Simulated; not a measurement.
The system is MnPt.

```
Pt Mn
1.0
     2.83000    0.00000    0.00000
     0.00000    2.83000    0.00000
     0.00000    0.00000    3.66000
Pt Mn
1 1
Direct
  0.50000 0.50000 0.50000
  0.00000 0.00000 0.00000
```

Base run:

| Item | Value |
| --- | --- |
| Program | unnamed code |
| Functional | PBEsol |
| Potentials or basis | all-electron LAPW, scalar-relativistic |
| Cutoff | 266 eV |
| Density cutoff | 1063 eV |
| Basis error allowed | 0.001 eV/atom |
| k mesh | 9 × 9 × 7 |
| Occupations | fermi-dirac, width 0.05 eV |
| Spin | collinear spin, ferromagnetic start |
| Starting moments | [0.0, 4.0] μB |

Its results: pressure -4.1 GPa; net moment 4.14 μB per cell; site moments Pt +0.35; Mn +3.75 μB.

Problem. The run is repeated on the same cell with these changes: functional from PBEsol to LDA. What comes out?

Solution. Pressure -11.4 GPa; net moment 4.00 μB per cell; site moments Pt +0.34; Mn +3.62 μB.

LDA binds more tightly than PBEsol, so the same cell stands under less pressure.

Not every run made on this cell is shown here.

Wall time of the runs with 2 atoms in the input: LDA band structure, 42 s; PBEsol band structure, 43 s. They ran on 2 threads of Arm Neoverse V1. This isn't a like-for-like benchmark. The hosts were shared, and the program was a development build.
